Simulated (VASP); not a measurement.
Wanted: the native input for a VASP 6.6.1 run.

| Item | Value |
| --- | --- |
| Task | single point |
| Functional | PBE |
| Potentials or basis | VASP PAW PBE potentials, release 64 (O_s, Li_sv) |
| Cutoff | 900 eV |
| k mesh | 12 × 12 × 15 |
| Occupations | gaussian, width 0.05 eV |
| Spin | no spin polarisation |
| Further INCAR settings | ADDGRID = False; ALGO = Normal; EDIFF = 1e-08 |

The structure of LiO lies in POSCAR:

```
LiO
1.0
    2.6716060000      0.0000000000      0.0000000000
    0.0000000000      2.6716060000      0.0000000000
    0.0000000000      0.0000000000      2.1318820000
O Li
1 1
Direct
    0.5000000000      0.5000000000      0.5000000000
    0.0000000000      0.0000000000      0.0000000000
```

The cell comes from a database or a generator and needn't be the stable form of this composition.

These files were run (other wordings do the same):

INCAR

```
ADDGRID = False
ALGO = Normal
EDIFF = 1E-8
ENCUT = 900
GGA = PE
ISIF = 2
ISMEAR = 0
LASPH = True
LCHARG = False
LREAL = False
LWAVE = False
NELM = 100
PREC = Accurate
SIGMA = 0.05
```

KPOINTS

```
k-points
0
Gamma
  12 12 15
```

Potentials or basis: VASP PAW PBE potentials, release 64 (O_s, Li_sv).

Launch:

```console
$ cat potpaw_PBE.64/O_s/POTCAR potpaw_PBE.64/Li_sv/POTCAR > POTCAR
$ mpirun -np 1 vasp_std > vasp.out
```

Results of the run:

```yaml
Pressure: -1.4 GPa
Band_gap_on_the_k_mesh: none (metal or under the smearing width)
```

Caveat: an odd number of electrons without spin polarisation forces a metal; a magnetic or distorted state may lie lower.

It took 72 s on 1 thread of Intel(R) Xeon(R) Platinum 8175M CPU @ 2.50GHz (Skylake/Cascade Lake), with other jobs on the host, peak memory 0.19 GiB.
